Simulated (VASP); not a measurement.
# Assorted systems: ion-clamped dielectric tensor

PBEsol, ion-clamped dielectric tensor and Born charges, VASP 6.6.1. Geometry: relaxed with this functional. Cutoff, mesh and other numerical settings are chosen for each system.

| System | Space group |
|---|---|
| C | Fd-3m |
| Si | Fd-3m |
| HfSiO₄ | I4_1/amd |
| RuS₂ | Pa-3 |
| PbTe | Fm-3m |

Order these by ion-clamped dielectric constant, mean, the largest first.

## Answer

| System | Space group | Ion-clamped dielectric constant, mean | Refractive index at zero frequency, mean |
|---|---|---|---|
| PbTe | Fm-3m | 30.40 | 5.51 |
| RuS₂ | Pa-3 | 16.53 | 4.07 |
| Si | Fd-3m | 13.35 | 3.65 |
| C | Fd-3m | 5.87 | 2.42 |
| HfSiO₄ | I4_1/amd | 3.97 | 1.99 |

Limits: the cell was relaxed beforehand at a higher cutoff and on a dense mesh; whether these settings would do for relaxing it wasn't tried; spin-orbit coupling is left out, which matters most with heavy elements.

## Input for C (Fd-3m)

INCAR:
```
  PREC = Accurate
  ENCUT = 640
  EDIFF = 1E-8
  ISMEAR = 0
  SIGMA = 0.02
  LREAL = F
  LASPH = T
  ALGO = Normal
  NELM = 120
  LWAVE = F
  LCHARG = F
  GGA = PS
  LEPSILON = T
  KPAR = 2
```

KPOINTS:
```
Automatic mesh
0
Gamma
  14 14 14
  0 0 0
```

POSCAR:
```
C
1.0
    0.0000000000      1.7772217475      1.7772217475
    1.7772217475      0.0000000000      1.7772217475
    1.7772217475      1.7772217475      0.0000000000
C
2
Direct
    0.7500000000      0.7500000000      0.7500000000
    0.5000000000      0.5000000000      0.5000000000
```

Commands:
```
cat potpaw_PBE.64/C/POTCAR > POTCAR
mpirun -np 2 vasp_std > vasp.out
```

Run times: 5 timed runs behind this (inputs of 2 to 12 atoms) took 51 s to 22 min of wall time each (median 9.3 min), on 2 to 4 MPI ranks of various AMD EPYC and Intel Xeon processors. The hosts were shared with other jobs.
